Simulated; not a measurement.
# TePtSe (P3m1): notebook, part 2 of 2

The steps go on from the part before.

**9. Single point, LDA, 24.96 Å³/atom (volume scaled by 1.06)**

The input, input.yaml:

```yaml
crystal:
  lattice:
    - [3.9843077941, 0.0, 0.0]
    - [-1.9921538971, 3.4505117662, 0.0]
    - [0.0, 0.0, 5.4471943065]
  atoms:
    - { symbol: Pt, position: [0.3333333333, 0.6666666667, 0.99248566] }
    - { symbol: Te, position: [0.0, 0.0, 0.25261467] }
    - { symbol: Se, position: [0.6666666667, 0.3333333333, 0.75489867] }
hamiltonian:
  xc: lda
  pseudopotentials: { kind: paw }
kpoints:
  mp_grid: { grid: [8, 8, 5] }
scf:
  occupations: { method: fermi_dirac, width: 0.05 }
output:
  forces: true
  stress: true
  eigenvalues: true
```

Potentials or basis: built-in PAW.

Started as:

```
dft run input.yaml --threads 2 --pin off --max-ram 5632MiB --backend cpu --events-out ev --progress --plain --runs-dir out
```

It took 2.9 s on 2 threads of Intel Xeon Platinum 8375C at 2.90GHz (Ice Lake), shared host; peak memory 0.44 GiB.

Results (log left out):

| Item | Value |
| --- | --- |
| Free energy | -24456.3892 eV |
| Pressure | -9.5 GPa |
| Largest force | 0.786 eV/Å |
| Band gap on the k mesh | none (metal or under the smearing width) |

Caveat: the PAW data sets come from PBE, with cores solved anew for the run's functional, which leaves a small shift of forces and pressure.

**10. Equation of state, LDA**

No new run: the results of the series are fitted here.

What came out:

- Equilibrium volume: 22.59 Å³/atom
- Bulk modulus at fixed shape and positions: 121 GPa
- Pressure derivative of the bulk modulus: 5.0

Energy against volume, from the lowest point:
| volume (Å³/atom) | energy (meV/atom) |
| --- | --- |
| 22.137 | 3.63 |
| 22.608 | 0.00 |
| 23.079 | 3.79 |
| 23.550 | 14.13 |
| 24.021 | 30.28 |
| 24.492 | 51.53 |
| 24.962 | 77.29 |

Caveat: the cell was scaled at fixed shape and fractional positions, which overstates the stiffness of a crystal with free parameters, most of all of layers and chains. The run has no spin-orbit coupling, so splittings on Pt, Te are missing.

**11. Band structure, r2SCAN**

The input, input.yaml:

```yaml
crystal:
  lattice:
    - [3.9076674072, 0.0, 0.0]
    - [-1.9538337036, 3.3841392442, 0.0]
    - [0.0, 0.0, 5.34241448]
  atoms:
    - { symbol: Pt, position: [0.3333333333, 0.6666666667, 0.99248566] }
    - { symbol: Te, position: [0.0, 0.0, 0.25261467] }
    - { symbol: Se, position: [0.6666666667, 0.3333333333, 0.75489867] }
hamiltonian:
  xc: r2scan
  pseudopotentials: { kind: paw }
kpoints:
  mp_grid: { grid: [8, 8, 5] }
  band_path:
    path:
      - [[0.0, 0.0, 0.0], [0.5, 0.0, 0.0], [0.3333333333, 0.3333333333, 0.0], [0.0, 0.0, 0.0], [0.0, 0.0, 0.5], [0.5, 0.0, 0.5], [0.3333333333, 0.3333333333, 0.5], [0.0, 0.0, 0.5]]
      - [[0.5, 0.0, 0.5], [0.5, 0.0, 0.0]]
      - [[0.3333333333, 0.3333333333, 0.0], [0.3333333333, 0.3333333333, 0.5]]
    npoints: 14
scf:
  occupations: { method: fermi_dirac, width: 0.05 }
  n_extra_bands: 7
output:
  forces: true
  stress: true
  eigenvalues: true
  fatbands: false
  write_density: true
  write_potential: true
  elf: true
  volumetric_format: npy
```

Potentials or basis: built-in PAW.

Started as:

```
dft run input.yaml --threads 2 --pin off --max-ram 5632MiB --backend cpu --events-out ev --progress --plain --runs-dir out
```

Output:

```text
Warning: RAYON_NUM_THREADS=2 ignored (pool sized by the plan → 2); use --threads N
scf.n_extra_bands = 7 over 25 filled bands (N_el = 50.0): the run solves 32 bands
Engine: dft, x86_64-unknown-linux-gnu
Pseudopotentials: kind: paw
Pseudopotential: Pt, paw, valence charge 18, recommended cutoff 500 eV (meta_gga), Pt.paw
Pseudopotential: Te, paw, valence charge 16, recommended cutoff 500 eV (meta_gga), Te.paw
Pseudopotential: Se, paw, valence charge 16, recommended cutoff 500 eV (meta_gga), Se.paw
[... 66 lines left out ...]
        0.071431       0.000000       0.000000
       -0.000000       0.071431      -0.000000
        0.000000      -0.000000       0.156349
  P = ⅓ Tr σ = 0.0997 GPa (0.997 kbar)
--- Band table (eV; the first three rows and the last of 40) ---
  k-point 0: bands = ["-88.9871", "-42.6189", "-42.6189", "-42.5427", "-36.7508", "-36.7508", "-36.7461", "-36.7461", "-36.7440", "-26.1084", "-26.1084", "-26.0830", "-26.0830", "-26.0725", "-2.7671", "0.3124", "5.5253", "6.3407", "6.3407", "8.4462", "8.4462", "9.6708", "11.5896", "11.5896", "13.1337", "13.9441", "13.9441", "15.9139", "17.4047", "19.4020", "19.4020", "22.8525"]
  k-point 1: bands = ["-88.9871", "-42.6189", "-42.6189", "-42.5427", "-36.7508", "-36.7508", "-36.7461", "-36.7461", "-36.7440", "-26.1084", "-26.1084", "-26.0830", "-26.0830", "-26.0725", "-2.6439", "-0.0286", "6.0524", "6.3595", "6.3595", "8.4380", "8.4380", "9.6848", "11.4284", "11.4284", "12.2948", "14.2169", "14.2169", "16.3546", "17.9433", "19.2195", "19.2195", "22.3969"]
  k-point 2: bands = ["-88.9871", "-42.6189", "-42.6189", "-42.5427", "-36.7508", "-36.7508", "-36.7461", "-36.7461", "-36.7440", "-26.1084", "-26.1084", "-26.0830", "-26.0830", "-26.0725", "-2.3814", "-0.5881", "6.3906", "6.3906", "7.0266", "8.4255", "8.4255", "9.7149", "11.0266", "11.2050", "11.2050", "14.6597", "14.6597", "17.1011", "18.7257", "18.8637", "18.8637", "21.2016"]
  k-point 39: bands = ["-88.9870", "-42.6236", "-42.6222", "-42.5422", "-36.7510", "-36.7508", "-36.7461", "-36.7459", "-36.7439", "-26.1065", "-26.1046", "-26.0839", "-26.0828", "-26.0691", "-1.4045", "0.3121", "5.7287", "6.3554", "6.8020", "7.8007", "8.1186", "8.6220", "8.8998", "9.7475", "10.0417", "13.7751", "14.5592", "17.7682", "19.4755", "19.9274", "20.5947", "21.5948"]
```

bands.tsv:

```text
# k_distance	band_0	band_1	band_2	band_3	band_4	band_5	band_6	band_7	band_8	band_9	band_10	band_11	band_12	band_13	band_14	band_15	band_16	band_17	band_18	band_19	band_20	band_21	band_22	band_23	band_24	band_25	band_26	band_27	band_28	band_29	band_30	band_31
# fermi_ev = 12.505784
[... 147 lines left out ...]
6.794619	-101.492760	-55.128752	-55.128747	-55.047965	-49.256720	-49.256681	-49.251906	-49.251681	-49.249643	-38.611448	-38.611007	-38.589573	-38.588730	-38.574834	-13.891819	-12.164032	-6.351789	-6.314290	-6.090055	-4.446324	-4.357906	-4.148298	-3.697876	-2.785801	-2.679041	1.572840	2.239326	5.789451	6.700787	7.705598	7.936751	9.369834
6.836623	-101.492760	-55.128752	-55.128747	-55.047965	-49.256720	-49.256681	-49.251906	-49.251681	-49.249643	-38.611448	-38.611007	-38.589573	-38.588730	-38.574833	-13.891500	-12.163537	-6.356025	-6.304670	-6.093288	-4.443096	-4.355344	-4.160064	-3.703909	-2.792917	-2.684573	1.601567	2.267483	5.821303	6.662497	7.681454	7.957934	9.368480
```

rho_z.tsv:

```text
# z_ang	rho[e/angstrom^3]
# format = dft-planar-average/11
# lattice	3.907667407	0.000000000	0.000000000
# lattice	-1.953833704	3.384139244	0.000000000
# lattice	0.000000000	0.000000000	5.342414480
# sites	3
# site	78	0.000000000	2.256092829	5.302269761
# site	52	0.000000000	0.000000000	1.349572271
# site	34	1.953833704	1.128046415	4.032981586
0.000000	1.278291e0
0.133560	1.198194e0
0.267121	1.046221e0
0.400681	8.641552e-1
0.534241	6.946344e-1
0.667802	5.935862e-1
[... 32 lines left out ...]
5.075294	1.145454e0
5.208854	1.258185e0
```

Run time: 17 s. Hardware: 2 threads of Intel Xeon Platinum 8375C at 2.90GHz (Ice Lake), shared host; peak memory 0.68 GiB.

What came out:

```yaml
Free_energy: -25011.0075 eV
Pressure: 0.1 GPa
Largest_force: 0.020 eV/Å
Band_gap_on_the_k_mesh: none (metal or under the smearing width)
```

Forces in eV/Å, atoms in the order of the input:
```
Pt   0.000  0.000 -0.008
Te   0.000  0.000  0.020
Se   0.000  0.000 -0.012
```

Levels at the corners of the path, in eV from the Fermi level:
```tsv
point	band 21	band 22	band 23	band 24	band 25	band 26	band 27	band 28	band 29	band 30
Γ	-4.06	-2.83	-0.92	-0.92	0.63	1.44	1.44	3.41	4.90	6.90
M	-3.71	-3.67	-3.50	-3.39	-3.03	0.46	2.25	4.28	5.85	6.57
K	-4.57	-3.92	-2.60	-2.02	-1.99	-0.38	0.22	3.49	7.41	8.52
Γ	-4.06	-2.83	-0.92	-0.92	0.63	1.44	1.44	3.41	4.90	6.90
A	-4.08	-2.78	-1.72	-1.34	-1.34	2.23	2.23	4.76	6.29	6.29
L	-3.70	-3.64	-3.41	-2.74	-1.28	0.87	1.43	4.08	4.84	6.94
H	-4.36	-4.16	-3.70	-2.79	-2.68	1.60	2.27	5.82	6.66	7.68
A	-4.08	-2.78	-1.72	-1.34	-1.34	2.23	2.23	4.76	6.29	6.29
L	-3.70	-3.64	-3.41	-2.74	-1.28	0.87	1.43	4.08	4.84	6.94
M	-3.71	-3.67	-3.50	-3.39	-3.03	0.46	2.25	4.28	5.85	6.57
K	-4.57	-3.92	-2.60	-2.02	-1.99	-0.38	0.22	3.49	7.41	8.52
H	-4.36	-4.16	-3.70	-2.79	-2.68	1.60	2.27	5.82	6.66	7.68
```

Caveat: spin-orbit coupling is left out, which moves the levels of the heavy elements; the PAW data sets come from PBE, with cores solved anew for the run's functional, which leaves a small shift of forces and pressure.

**12. Overview**

```tsv
task	level	cutoff (eV)	points for each segment of the path	gap on the mesh (eV)	pressure (GPa)	largest force (eV/Å)
band structure	LDA	420	14	none	-4.5	0.23
equation of state	LDA	420	-	-	-	-
band structure	r2SCAN	500	14	none	0.1	0.02
```

Alike in all rows: potentials or basis built-in PAW; no spin polarisation; cell as given; k mesh 8 × 8 × 5; smearing fermi-dirac 0.05 eV.

Caveats: spin-orbit coupling is left out, which moves the levels of the heavy elements (some runs); the PAW data sets come from PBE, with cores solved anew for the run's functional, which leaves a small shift of forces and pressure (some runs); the cell was scaled at fixed shape and fractional positions, which overstates the stiffness of a crystal with free parameters, most of all of layers and chains (some runs).

Absolute energies hang on the potentials; compare differences alone.
